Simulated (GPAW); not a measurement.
## La3AlN in GPAW: convergence with plane-wave cutoff (eV)

Input of the first run (plane-wave cutoff (eV) 300); the others differ in this setting and in those tied to it:

File run.py:

```python
from ase import Atoms
from ase.dft.bandgap import bandgap
from ase.io import write
from ase.units import GPa
from gpaw import GPAW, PW

atoms = Atoms(['La', 'La', 'La', 'Al', 'N'],
              cell=[[5.0975180767, 0.0, 0.0],
                    [0.0, 5.0975180767, 0.0],
                    [0.0, 0.0, 5.0975180767]],
              scaled_positions=[[0.5, 0.0, 0.5],
                                [0.0, 0.5, 0.5],
                                [0.5, 0.5, 0.0],
                                [0.0, 0.0, 0.0],
                                [0.5, 0.5, 0.5]],
              pbc=True)

calc = GPAW(mode=PW(300),
            xc='PBE',
            kpts={'size': (4, 4, 4), 'gamma': True},
            occupations={'name': 'fermi-dirac', 'width': 0.05},
            nbands=47,
            convergence={'density': 1e-05, 'energy': 1e-05},
            maxiter=100,
            txt='gpaw.txt')
atoms.calc = calc
energy = atoms.get_potential_energy()
forces = atoms.get_forces()
stress = atoms.get_stress()
calc.write('gs.gpw')
write('result.traj', atoms)
print(f'Energy: {energy:.6f} eV')
print('Forces (eV/A):')
print(forces.round(4))
print('Stress (GPa):', (stress / GPa).round(3))
print('Fermi level:', round(calc.get_fermi_level(), 4), 'eV')
print(f'Gap: {bandgap(calc)[0]:.4f} eV, direct: {bandgap(calc, direct=True)[0]:.4f} eV')
```

Potentials or basis: GPAW PAW data sets (gpaw-data 1.2.1), pw.

Launch:

```bash
$ OMP_NUM_THREADS=1 python run.py
```

The cell comes from a database or a generator and needn't be the stable form of this composition.

Hardware: 1 thread of Arm Neoverse V1, on a shared host.

Problem. The values tried are 300, 350, 400, 500, 600, 700, 800, 1000, 1200, loosest first. From which on does the pressure stay within 0.1 GPa of the tightest run that finished?

Solution. From 800 on.

```
plane-wave cutoff (eV)  energy less the tightest run, at zero smearing (meV/atom)  pressure (GPa)  SCF cycles  CPU time (s)  peak memory (GiB)
                   300                                                    1019.73          -11.00          14            31               0.18
                   350                                                     619.14           -8.47          14            36               0.19
                   400                                                     367.81           -6.13          15            40                0.2
                   500                                                     117.77           -2.70          15            54               0.23
                   600                                                      34.44           -0.97          15            71               0.26
                   700                                                       9.29           -0.30          15            71               0.29
                   800                                                       2.40           -0.05          15           110               0.33
                  1000                                                       0.39            0.04          15           140               0.42
                  1200                                                       0.00            0.04          15           170               0.47
```

Against the tightest run, the energy stays within 1 meV/atom from 1000 on. The tightest run that finished is the yardstick and may itself not be fully converged.

Caveat, for the tightest run too: one-centre terms of the f shell are cut off. The run has no spin-orbit coupling, so splittings on La are missing.
